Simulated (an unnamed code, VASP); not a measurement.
This is a calculation of HfN for VASP 6.6.1.

Contents of INCAR:

```
SYSTEM = HfN
ALGO = Normal
EDIFF = 1E-7
ENCUT = 520
GGA = PS
ISIF = 2
ISMEAR = -1
LASPH = .True.
LCHARG = .False.
LREAL = .False.
LWAVE = .False.
NBANDS = 23
NELM = 80
PREC = Accurate
SIGMA = 0.05
```

The input KPOINTS:

```
k-points
0
Gamma
  10 10 5
  0 0 0
```

Contents of POSCAR:

```
HfN
1.0
    3.0915527214      0.0000000000      0.0000000000
   -1.5457763607      2.6773631939      0.0000000000
    0.0000000000      0.0000000000      5.3435591820
Hf N
2 2
Direct
    0.3333333333      0.6666666667      0.2500000000
    0.6666666667      0.3333333333      0.7500000000
    0.0000000000      0.0000000000      0.5000000000
    0.0000000000      0.0000000000      0.0000000000
```

Potentials or basis: VASP PAW PBE potentials, release 64 (Hf_pv, N).

The run is started by

```sh
$ cat potpaw_PBE.64/Hf_pv/POTCAR potpaw_PBE.64/N/POTCAR > POTCAR
$ mpirun -np 1 vasp_std > vasp.out
```

**Question.** Set up the same calculation for the unnamed code. Potentials there: unnamed-code PAW.

**Answer.** As run (the cutoff follows the program's own potentials):

The input input.yaml:

```yaml
crystal:
  lattice:
    - [3.0915527214, 0.0, 0.0]
    - [-1.5457763607, 2.6773631939, 0.0]
    - [0.0, 0.0, 5.343559182]
  atoms:
    - { symbol: Hf, position: [0.3333333333, 0.6666666667, 0.25] }
    - { symbol: Hf, position: [0.6666666667, 0.3333333333, 0.75] }
    - { symbol: "N", position: [0.0, 0.0, 0.5] }
    - { symbol: "N", position: [0.0, 0.0, 0.0] }
hamiltonian:
  xc: pbesol
  pseudopotentials: { kind: paw }
kpoints:
  mp_grid: { grid: [10, 10, 5] }
scf:
  occupations: { method: fermi_dirac, width: 0.05 }
output:
  forces: true
  stress: true
  eigenvalues: true
```

Potentials or basis: unnamed-code PAW.

Command:

```console
$ dft run input.yaml --threads 1 --pin off --max-ram 3584MiB --backend cpu --events-out ev --progress --plain --runs-dir out
```

Both were run:

|  | VASP | unnamed code | unnamed code less VASP |
| --- | --- | --- | --- |
| gap on the k mesh at the Fermi level (eV) | none | none | - |
| pressure (GPa) | 7.4 | 9.4 | +2.08 |
| largest component of the traceless stress (GPa) | 0.45 | 0.53 | +0.078 |

A gap of «none» marks a metal or a gap that the smearing closes. The functional is the same, so the differences come from potentials, cutoffs and numerics. The two sets of potentials don't hold the same shells in valence.

Caveats: the PAW data sets were made with another functional, which shifts forces and pressure a little (VASP); the pressure holds a Pulay correction of +0.6 GPa for the finite cutoff (unnamed code); the PAW data sets come from PBE, with cores solved anew for the run's functional, which leaves a small shift of forces and pressure (unnamed code). Spin-orbit coupling is left out, which matters for the levels of Hf.

Time and hardware:

- unnamed code: 3.1 s of wall time on 1 thread of an Intel Xeon at 2.3 GHz, started by `dft run input.yaml --threads 1 --pin off --max-ram 3584MiB --backend cpu --events-out ev --progress --plain --runs-dir out`.

Each run was timed once on a shared host, so it is rough. A time includes anything else that the run computed. The unnamed code was a development build.
